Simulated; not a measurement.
# Li2CuO2 (Immm): one cell, many starting occupations (series 2), part 2 of 3

Aim: start the open shells of Li2CuO2 (Immm) from different occupation matrices at one fixed cell, and see in which states the SCF ends. Cell and atoms stay fixed.

DFT PBE+U (U = 8 eV, J = 0.5 eV on Cu d), plane waves, PAW. Earlier steps stand in the parts before.

## 3. Random orbitals: fully mixed, first filling

input.yaml

```yaml
crystal:
  lattice:
    - [-1.43011015, 1.82724019, 4.6887005]
    - [1.43011015, -1.82724019, 4.6887005]
    - [1.43011015, 1.82724019, -4.6887005]
  atoms:
    - { symbol: Li, position: [0.7869, 0.2869, 0.5] }
    - { symbol: Li, position: [0.2131, 0.7131, 0.5] }
    - { symbol: Cu, position: [0.5, 0.0, 0.5], spin: 1.0, spin_axis: [1.0, 0.0, 0.0] }
    - { symbol: O, position: [0.3577, 0.3577, 0.0] }
    - { symbol: O, position: [0.6423, 0.6423, 0.0] }
basis:
  ecutwfc: 420
  ecutrho_ratio: 4
kpoints:
  mp_grid: { grid: [8, 8, 8] }
hamiltonian:
  xc: pbe
  hubbard:
    sites:
      - { site: 2, l: d, u: 8.0, j: 0.5, starting_ns: [{ occupation_matrix: s2 }] }
    occupation_matrices:
      s2:
        spinor_matrix:
          - [[0.82119, 0.0], [-0.08587, 0.02114], [0.12729, 0.00768], [-0.0218, -0.01517], [0.12947, 0.0836], [0.14881, 0.0], [0.08587, -0.02114], [-0.12729, -0.00768], [0.0218, 0.01517], [-0.12947, -0.0836]]
          - [[-0.08587, -0.02114], [0.91744, 0.0], [0.07237, 0.02251], [-0.01043, -0.01185], [0.06284, 0.06663], [0.08587, 0.02114], [0.05256, 0.0], [-0.07237, -0.02251], [0.01043, 0.01185], [-0.06284, -0.06663]]
          - [[0.12729, -0.00768], [0.07237, -0.02251], [0.86072, 0.0], [0.01943, 0.01185], [-0.11507, -0.06483], [-0.12729, 0.00768], [-0.07237, 0.02251], [0.10928, 0.0], [-0.01943, -0.01185], [0.11507, 0.06483]]
          - [[-0.0218, 0.01517], [-0.01043, 0.01185], [0.01943, -0.01185], [0.96526, 0.0], [0.02749, -0.00095], [0.0218, -0.01517], [0.01043, -0.01185], [-0.01943, 0.01185], [0.00474, 0.0], [-0.02749, 0.00095]]
          - [[0.12947, -0.0836], [0.06284, -0.06663], [-0.11507, 0.06483], [0.02749, 0.00095], [0.81039, 0.0], [-0.12947, 0.0836], [-0.06284, 0.06663], [0.11507, -0.06483], [-0.02749, -0.00095], [0.15961, 0.0]]
          - [[0.14881, 0.0], [0.08587, -0.02114], [-0.12729, -0.00768], [0.0218, 0.01517], [-0.12947, -0.0836], [0.82119, 0.0], [-0.08587, 0.02114], [0.12729, 0.00768], [-0.0218, -0.01517], [0.12947, 0.0836]]
          - [[0.08587, 0.02114], [0.05256, 0.0], [-0.07237, -0.02251], [0.01043, 0.01185], [-0.06284, -0.06663], [-0.08587, -0.02114], [0.91744, 0.0], [0.07237, 0.02251], [-0.01043, -0.01185], [0.06284, 0.06663]]
          - [[-0.12729, 0.00768], [-0.07237, 0.02251], [0.10928, 0.0], [-0.01943, -0.01185], [0.11507, 0.06483], [0.12729, -0.00768], [0.07237, -0.02251], [0.86072, 0.0], [0.01943, 0.01185], [-0.11507, -0.06483]]
          - [[0.0218, -0.01517], [0.01043, -0.01185], [-0.01943, 0.01185], [0.00474, 0.0], [-0.02749, 0.00095], [-0.0218, 0.01517], [-0.01043, 0.01185], [0.01943, -0.01185], [0.96526, 0.0], [0.02749, -0.00095]]
          - [[-0.12947, 0.0836], [-0.06284, 0.06663], [0.11507, -0.06483], [-0.02749, -0.00095], [0.15961, 0.0], [0.12947, -0.0836], [0.06284, -0.06663], [-0.11507, 0.06483], [0.02749, 0.00095], [0.81039, 0.0]]
    ns_hold: until_converged
scf:
  occupations: { method: gaussian, width: 0.05 }
  lower_state_search: "off"
  max_iter: 150
output:
  forces: true
  stress: true
  eigenvalues: true
  populations: true
  hubbard: { sites: [{ site: 2, l: d }] }
magnetization:
  noncollinear: true
  spin_orbit: true
```

The typed matrices are held until the SCF converges, then released. This run includes spin–orbit coupling.

Run with:

```console
dft run input.yaml --threads 4 --pin off --max-ram 6144MiB --backend cpu --events-out ev --progress --plain --runs-dir out
```

The log of the run, shortened:

```text
Warning: crystal.symmetry: narrowed to the stabiliser of the occupation matrices — unitary ops 4 → 2, anti-unitary 4 → 0; lowered by the specified shell (site 2, l: d); largest admitted image defect 4.4e-16, smallest excluded 2.5e-1 — at a splitting's scale: the group the occupation [...]
Warning: output.stress: scf.convergence.dr2_threshold = 1e-7 eV (the SCF's general default) is looser than the 5e-10 eV advised for a printed stress (1e-10 eV for each atom of the cell: 5). What an SCF threshold leaves in a stress goes as its square root, and in the free energy as the [...]
Warning: RAYON_NUM_THREADS=4 ignored (pool sized by the plan → 4); use --threads N
[...]
WARN: hamiltonian.hubbard: on 1 of 1 specified blocks the occupation matrix of this SCF's result fails the test of the specified filling. At site 2 (sites count from 0 in the list of atoms of the cell that this SCF solves) the least filled combination of the orbitals specified full has [...]
        0.000483       0.000035       4.512868
  P = ⅓ Tr σ = 4.0570 GPa (40.570 kbar)
--- Band table (eV; the first three rows and the last of 260) ---
[...]
Occupation matrices written to <dir>
--- Löwdin populations: 5 sites ---
  site symbol       q [e]
     0     Li      2.2844
     1     Li      2.2844
     2     Cu     17.9332
     3      O      7.1180
     4      O      7.1180
  spilling = 0.007080 (of n_electrons = 37.000000)
--- Occupation matrices: 1 shell (run DFT+U table (all-electron-ortho-atomic); ε = 8.02e-3) ---
  Cu2 d_3D: site group D2h (mmm)
  Cu2 d_3D spinor Tr n = 9.3621  λ = 0.417 0.978 0.981 0.994 0.998 0.998 0.999 0.999 0.999 0.999  [xz 1.00 E1/2g(1.00) | 2× x2-y2 0.85 E1/2g(1.00) | 7× yz 0.29 E1/2g(1.00)]
  specified occupation → Cu2 d_3D spinor: matrix, ‖Δ‖_F = 1.0721, Tr Δ = -0.6121, displaced = 0.8203, d_λ = 0.4042; orbital distance = 1.3382
  Tr n, λ and their labels are of the run-group-symmetrised matrices; stabiliser: 2 of 16 elements of G0×{1,Θ} (closed), max defect 1.2e-15 at τ = 1.7e-3
```

Run time: 74 s. Hardware: 4 threads of AMD EPYC 9B45 (Zen 5), shared host; peak memory 1.8 GiB.

End state: a gap on the mesh of 1.22 eV, pressure 4.1 GPa, moments in spheres Cu3 (0.61, -0.02, -0.09) μB, largest force component 0.48 eV/Å, 2 symmetry operations imposed. The program reports that the typed filling wasn't kept.

How the shells are filled (orbitals counted by the eigenvalues of the occupation matrices):

| shell | channel | electrons | over 0.8 | 0.2 to 0.8 | under 0.2 |
| --- | --- | --- | --- | --- | --- |
| Cu 3d (atom 3) | both spins | 9.36 | 9 | 1 | 0 |

Spin moments on the atoms, as numbers:

| atom | x (μB) | y (μB) | z (μB) |
| --- | --- | --- | --- |
| Cu3 | 0.61 | -0.02 | -0.09 |
| O4 | 0.17 | -0.01 | -0.02 |
| O5 | 0.17 | -0.01 | -0.02 |

## 4. Random orbitals: single harmonics, first filling

input.yaml

```yaml
crystal:
  lattice:
    - [-1.43011015, 1.82724019, 4.6887005]
    - [1.43011015, -1.82724019, 4.6887005]
    - [1.43011015, 1.82724019, -4.6887005]
  atoms:
    - { symbol: Li, position: [0.7869, 0.2869, 0.5] }
    - { symbol: Li, position: [0.2131, 0.7131, 0.5] }
    - { symbol: Cu, position: [0.5, 0.0, 0.5], spin: 1.0, spin_axis: [1.0, 0.0, 0.0] }
    - { symbol: O, position: [0.3577, 0.3577, 0.0] }
    - { symbol: O, position: [0.6423, 0.6423, 0.0] }
basis:
  ecutwfc: 420
  ecutrho_ratio: 4
kpoints:
  mp_grid: { grid: [8, 8, 8] }
hamiltonian:
  xc: pbe
  hubbard:
    sites:
      - { site: 2, l: d, u: 8.0, j: 0.5, starting_ns: [{ occupation_matrix: s2 }] }
    occupation_matrices:
      s2:
        spinor_matrix:
          - [[0.97, 0.0], [0.0, 0.0], [0.0, 0.0], [0.0, 0.0], [0.0, 0.0], [0.0, 0.0], [0.0, 0.0], [0.0, 0.0], [0.0, 0.0], [0.0, 0.0]]
          - [[0.0, 0.0], [0.495, 0.0], [0.0, 0.0], [0.0, 0.0], [0.0, 0.0], [0.0, 0.0], [0.475, 0.0], [0.0, 0.0], [0.0, 0.0], [0.0, 0.0]]
          - [[0.0, 0.0], [0.0, 0.0], [0.97, 0.0], [0.0, 0.0], [0.0, 0.0], [0.0, 0.0], [0.0, 0.0], [0.0, 0.0], [0.0, 0.0], [0.0, 0.0]]
          - [[0.0, 0.0], [0.0, 0.0], [0.0, 0.0], [0.97, 0.0], [0.0, 0.0], [0.0, 0.0], [0.0, 0.0], [0.0, 0.0], [0.0, 0.0], [0.0, 0.0]]
          - [[0.0, 0.0], [0.0, 0.0], [0.0, 0.0], [0.0, 0.0], [0.97, 0.0], [0.0, 0.0], [0.0, 0.0], [0.0, 0.0], [0.0, 0.0], [0.0, 0.0]]
          - [[0.0, 0.0], [0.0, 0.0], [0.0, 0.0], [0.0, 0.0], [0.0, 0.0], [0.97, 0.0], [0.0, 0.0], [0.0, 0.0], [0.0, 0.0], [0.0, 0.0]]
          - [[0.0, 0.0], [0.475, 0.0], [0.0, 0.0], [0.0, 0.0], [0.0, 0.0], [0.0, 0.0], [0.495, 0.0], [0.0, 0.0], [0.0, 0.0], [0.0, 0.0]]
          - [[0.0, 0.0], [0.0, 0.0], [0.0, 0.0], [0.0, 0.0], [0.0, 0.0], [0.0, 0.0], [0.0, 0.0], [0.97, 0.0], [0.0, 0.0], [0.0, 0.0]]
          - [[0.0, 0.0], [0.0, 0.0], [0.0, 0.0], [0.0, 0.0], [0.0, 0.0], [0.0, 0.0], [0.0, 0.0], [0.0, 0.0], [0.97, 0.0], [0.0, 0.0]]
          - [[0.0, 0.0], [0.0, 0.0], [0.0, 0.0], [0.0, 0.0], [0.0, 0.0], [0.0, 0.0], [0.0, 0.0], [0.0, 0.0], [0.0, 0.0], [0.97, 0.0]]
    ns_hold: { iters: 5 }
scf:
  occupations: { method: gaussian, width: 0.05 }
  lower_state_search: "off"
  max_iter: 150
output:
  forces: true
  stress: true
  eigenvalues: true
  populations: true
  hubbard: { sites: [{ site: 2, l: d }] }
magnetization:
  noncollinear: true
  spin_orbit: true
```

The typed matrices put 0.97 on the chosen orbitals and 0.02 on the others, and are held for 5 cycles. This run includes spin–orbit coupling.

Run with:

```console
dft run input.yaml --threads 4 --pin off --max-ram 6144MiB --backend cpu --events-out ev --progress --plain --runs-dir out
```

The log of the run, shortened:

```text
Warning: output.stress: scf.convergence.dr2_threshold = 1e-7 eV (the SCF's general default) is looser than the 5e-10 eV advised for a printed stress (1e-10 eV for each atom of the cell: 5). What an SCF threshold leaves in a stress goes as its square root, and in the free energy as the [...]
Warning: RAYON_NUM_THREADS=4 ignored (pool sized by the plan → 4); use --threads N
[...]
Li: projections on atomic orbitals take those of the free atom 1s2 2s1, of charge +0.00 (hamiltonian.pseudopotentials.projection_atoms); the dataset's partial waves leave at most 7.1e-14 of an orbital's norm unspanned inside its sphere
[...]
     1     Li      2.2844
     2     Cu     17.9332
     3      O      7.1180
     4      O      7.1180
  spilling = 0.007080 (of n_electrons = 37.000000)
--- Occupation matrices: 1 shell (run DFT+U table (all-electron-ortho-atomic); ε = 5.52e-3) ---
  Cu2 d_3D: site group D2h (mmm)
  Cu2 d_3D spinor Tr n = 9.3621  λ = 0.417 0.978 0.981 0.994 0.998 0.998 0.999 0.999 0.999 0.999  [xz 1.00 E1/2g(1.00) | 2× x2-y2 0.85 E1/2g(1.00) | 7× xy 0.29 E1/2g(1.00)]
  specified occupation → Cu2 d_3D spinor: matrix, ‖Δ‖_F = 0.4104, Tr Δ = -0.6121, displaced = 0.3060, d_λ = 0.4042; orbital distance = 0.0957
  Tr n, λ and their labels are of the run-group-symmetrised matrices; stabiliser: 8 of 16 elements of G0×{1,Θ} (closed), max defect 2.3e-15 at τ = 1.2e-3
```

It took 15 s on 4 threads of AMD EPYC 9B45 (Zen 5), shared host; peak memory 1 GiB.

End state: a gap on the mesh of 1.22 eV, pressure 4.1 GPa, moments in spheres Cu3 (0.62, 0.00, 0.00) μB, largest force component 0.48 eV/Å, 4 symmetry operations imposed.

How the shells are filled (orbitals counted by the eigenvalues of the occupation matrices):

| shell | channel | electrons | over 0.8 | 0.2 to 0.8 | under 0.2 |
| --- | --- | --- | --- | --- | --- |
| Cu 3d (atom 3) | both spins | 9.36 | 9 | 1 | 0 |

Spin moments on the atoms, as numbers:

| atom | x (μB) | y (μB) | z (μB) |
| --- | --- | --- | --- |
| Cu3 | 0.62 | 0.00 | 0.00 |
| O4 | 0.17 | 0.00 | 0.00 |
| O5 | 0.17 | 0.00 | 0.00 |

## 5. Random orbitals: fully mixed, one electron more

Changes to input.yaml since step 4:

```diff
@@ -8,3 +8,3 @@
     - { symbol: Li, position: [0.2131, 0.7131, 0.5] }
-    - { symbol: Cu, position: [0.5, 0.0, 0.5], spin: 1.0, spin_axis: [1.0, 0.0, 0.0] }
+    - { symbol: Cu, position: [0.5, 0.0, 0.5], spin: 0.3, spin_axis: [1.0, 0.0, 0.0] }
     - { symbol: O, position: [0.3577, 0.3577, 0.0] }
@@ -25,3 +25,3 @@
           - [[0.97, 0.0], [0.0, 0.0], [0.0, 0.0], [0.0, 0.0], [0.0, 0.0], [0.0, 0.0], [0.0, 0.0], [0.0, 0.0], [0.0, 0.0], [0.0, 0.0]]
-          - [[0.0, 0.0], [0.495, 0.0], [0.0, 0.0], [0.0, 0.0], [0.0, 0.0], [0.0, 0.0], [0.475, 0.0], [0.0, 0.0], [0.0, 0.0], [0.0, 0.0]]
+          - [[0.0, 0.0], [0.97, 0.0], [0.0, 0.0], [0.0, 0.0], [0.0, 0.0], [0.0, 0.0], [0.0, 0.0], [0.0, 0.0], [0.0, 0.0], [0.0, 0.0]]
           - [[0.0, 0.0], [0.0, 0.0], [0.97, 0.0], [0.0, 0.0], [0.0, 0.0], [0.0, 0.0], [0.0, 0.0], [0.0, 0.0], [0.0, 0.0], [0.0, 0.0]]
@@ -30,3 +30,3 @@
           - [[0.0, 0.0], [0.0, 0.0], [0.0, 0.0], [0.0, 0.0], [0.0, 0.0], [0.97, 0.0], [0.0, 0.0], [0.0, 0.0], [0.0, 0.0], [0.0, 0.0]]
-          - [[0.0, 0.0], [0.475, 0.0], [0.0, 0.0], [0.0, 0.0], [0.0, 0.0], [0.0, 0.0], [0.495, 0.0], [0.0, 0.0], [0.0, 0.0], [0.0, 0.0]]
+          - [[0.0, 0.0], [0.0, 0.0], [0.0, 0.0], [0.0, 0.0], [0.0, 0.0], [0.0, 0.0], [0.97, 0.0], [0.0, 0.0], [0.0, 0.0], [0.0, 0.0]]
           - [[0.0, 0.0], [0.0, 0.0], [0.0, 0.0], [0.0, 0.0], [0.0, 0.0], [0.0, 0.0], [0.0, 0.0], [0.97, 0.0], [0.0, 0.0], [0.0, 0.0]]
```

At this filling each channel is wholly full or empty, so no choice of orbitals remains. The typed matrices put 0.97 on the chosen orbitals and 0.02 on the others, and are held for 5 cycles. This run includes spin–orbit coupling.

Run with:

```console
dft run input.yaml --threads 4 --pin off --max-ram 6144MiB --backend cpu --events-out ev --progress --plain --runs-dir out
```

The log of the run, shortened:

```text
Warning: output.stress: scf.convergence.dr2_threshold = 1e-7 eV (the SCF's general default) is looser than the 5e-10 eV advised for a printed stress (1e-10 eV for each atom of the cell: 5). What an SCF threshold leaves in a stress goes as its square root, and in the free energy as the [...]
Warning: RAYON_NUM_THREADS=4 ignored (pool sized by the plan → 4); use --threads N
[...]
Li: projections on atomic orbitals take those of the free atom 1s2 2s1, of charge +0.00 (hamiltonian.pseudopotentials.projection_atoms); the dataset's partial waves leave at most 7.1e-14 of an orbital's norm unspanned inside its sphere
[...]
     1     Li      2.2844
     2     Cu     17.9333
     3      O      7.1180
     4      O      7.1180
  spilling = 0.007080 (of n_electrons = 37.000000)
--- Occupation matrices: 1 shell (run DFT+U table (all-electron-ortho-atomic); ε = 4.77e-3) ---
  Cu2 d_3D: site group D2h (mmm)
  Cu2 d_3D spinor Tr n = 9.3621  λ = 0.417 0.978 0.981 0.994 0.998 0.998 0.999 0.999 0.999 0.999  [xz 1.00 E1/2g(1.00) | 2× x2-y2 0.85 E1/2g(1.00) | 7× xy 0.29 E1/2g(1.00)]
  specified occupation → Cu2 d_3D spinor: matrix, ‖Δ‖_F = 0.5580, Tr Δ = +0.3379, displaced = 0.3839, d_λ = 0.5580; orbital distance = 0.0000
  Tr n, λ and their labels are of the run-group-symmetrised matrices; stabiliser: 8 of 16 elements of G0×{1,Θ} (closed), max defect 2.3e-15 at τ = 1.0e-3
```

It took 15 s on 4 threads of AMD EPYC 9B45 (Zen 5), shared host; peak memory 1 GiB.

It ends with a gap on the mesh of 1.22 eV, pressure 4.1 GPa, moments in spheres Cu3 (0.62, 0.00, 0.00) μB, largest force component 0.48 eV/Å, 4 symmetry operations imposed. The program reports that the typed filling wasn't kept.

How the shells are filled (orbitals counted by the eigenvalues of the occupation matrices):

| shell | channel | electrons | over 0.8 | 0.2 to 0.8 | under 0.2 |
| --- | --- | --- | --- | --- | --- |
| Cu 3d (atom 3) | both spins | 9.36 | 9 | 1 | 0 |

Spin moments on the atoms, as numbers:

| atom | x (μB) | y (μB) | z (μB) |
| --- | --- | --- | --- |
| Cu3 | 0.62 | 0.00 | 0.00 |
| O4 | 0.17 | 0.00 | 0.00 |
| O5 | 0.17 | 0.00 | 0.00 |

[end of part 2 of 3]
